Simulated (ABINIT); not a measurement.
The system is CaSi2.

```xyz
3
Lattice="3.8500 0.0000 0.0000 -1.9250 3.3342 0.0000 0.0000 0.0000 5.2000" Properties=species:S:1:pos:R:3 pbc="T T T"
Ca    0.0000    0.0000    0.0000
Si    1.9250    1.1114    3.1200
Si    0.0000    2.2228    2.0800
```

Measurements of this composition are mostly on another form, of space group No. 166.

Base run:

- Program: ABINIT 10.8.3 (patched build)
- Functional: WC
- Potentials or basis: JTH PAW PBE v2.0
- Cutoff: 517 eV
- k mesh: 8 × 8 × 5
- Occupations: fermi-dirac, width 0.05 eV
- Spin: no spin polarisation

Its results: band gap on the k mesh none (metal or under the smearing width); pressure -3.0 GPa; largest force 0.855 eV/Å.

Problem. The run is repeated on the same cell with these changes: functional from WC to HCTH407. What comes out?

Solution. Band gap on the k mesh none (metal or under the smearing width); pressure -1.0 GPa; largest force 1.118 eV/Å.

Caveats: the PAW data sets were made with another functional, which shifts forces and pressure a little.

Wall time of the runs with 3 atoms in the input: HCTH407 band structure, 2.1 min; WC band structure, 2.5 min. They ran on one thread of Arm Neoverse V2. Launch command: `abinit run.abi > log 2>&1`. The times give a sense of scale, and aren't a controlled comparison. The hosts were shared, so the times are rough.
